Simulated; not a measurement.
# CrTe2 (P-3m1): which magnetic order lies lowest

One table from this session's results is given with a row withheld; the runs are named, their logs left out.

Computed with an electronic-structure code (DFT PBE, scalar-relativistic, plane waves, PAW, unless a step's input says otherwise).

The runs add the D3(BJ) dispersion term to the functional named.

**The structure to begin with**

It takes space group P-3m1 (No. 164, trigonal). Conventional cell: a = 3.747 Å, b = 3.747 Å, c = 5.941 Å, α = 90.00°, β = 90.00°, γ = 120.00°. Cr (site symmetry -3m) is surrounded by 6 Te at 2.66 Å. Te (site symmetry 3m) is surrounded by 3 Cr at 2.66 Å.

Structure file:

```
CELL_PARAMETERS angstrom
3.74675 0.00000 0.00000
-1.87337 3.24478 0.00000
0.00000 0.00000 5.94098
ATOMIC_POSITIONS crystal
Cr 0.00000 0.00000 0.50000
Te 0.33333 0.66667 0.23817
Te 0.66667 0.33333 0.76183
```

This cell comes from an earlier session at PBE: 24.076 Å³/atom at 0.01 GPa, on a 10×10×6 mesh.

Set-up of the first run:

Input file input.yaml:

```yaml
crystal:
  lattice:
    - [3.7467471078, 0.0, 0.0]
    - [-1.8733735539, 3.2447781769, 0.0]
    - [0.0, 0.0, 11.8819548854]
  atoms:
    - { symbol: Cr, position: [0.0, 0.0, 0.25], spin: 2.0 }
    - { symbol: Te, position: [0.3333333333, 0.6666666667, 0.1190872254] }
    - { symbol: Te, position: [0.6666666667, 0.3333333333, 0.3809127746] }
    - { symbol: Cr, position: [0.0, 0.0, 0.75], spin: 2.0 }
    - { symbol: Te, position: [0.3333333333, 0.6666666667, 0.6190872254] }
    - { symbol: Te, position: [0.6666666667, 0.3333333333, 0.8809127746] }
basis:
  ecutwfc: 420
  ecutrho_ratio: 4
kpoints:
  mp_grid: { grid: [8, 8, 4] }
hamiltonian:
  xc: pbe
  dispersion: d3bj
scf:
  occupations: { method: gaussian, width: 0.05 }
  lower_state_search: "off"
output:
  forces: true
  stress: true
  eigenvalues: true
  populations: true
magnetization:
  spin_polarized: true
```

The run is started by

```console
$ dft run input.yaml --threads 2 --pin off --max-ram 5120MiB --backend cpu --events-out ev --progress --plain --runs-dir out
```

Among the steps run: Ferromagnetic, larger cell; Antiferromagnetic, propagation vector (0, 0, 1/2); Antiferromagnetic, propagation vector (0, 1/2, 0); No spin polarisation.

One of the session's tables, all rows but one given; the rest of the session is left out.

```
                                            order  above the lowest (meV/atom)  largest moment (μB)  pressure (GPa)
                                    ferromagnetic                          0.0                 2.59             0.0
antiferromagnetic, propagation vector (0, 0, 1/2)                          4.0                 2.66             0.4
antiferromagnetic, propagation vector (0, 1/2, 0)                            ?                    ?               ?
                             no spin polarisation                        249.1                 0.00            -5.1
```

Q: Estimate the row for antiferromagnetic, propagation vector (0, 1/2, 0) from the others.

The run gave: above the lowest (meV/atom): 20.3; largest moment (μB): 2.50; pressure (GPa): -0.1. In the column «above the lowest (meV/atom)» it lies between antiferromagnetic, propagation vector (0, 0, 1/2) (4.0) and no spin polarisation (249.1).

The first row is the run of the earlier session that started with parallel moments (-5779.9317 eV/atom).

Caveats from the session: Only these orders were tried, at zero temperature; the one found in experiment may not be among them.

Wall-clock times, where recorded: PBE+D3(BJ) cell relaxation (3 atoms), 20 s; PBE+D3(BJ) single point (5 runs, 3 to 6 atoms), 3.3 to 57 s each. They ran on 2 threads of Arm Neoverse V2. The times give a sense of scale, and aren't a controlled comparison. The hosts were shared, and the program was a development build.
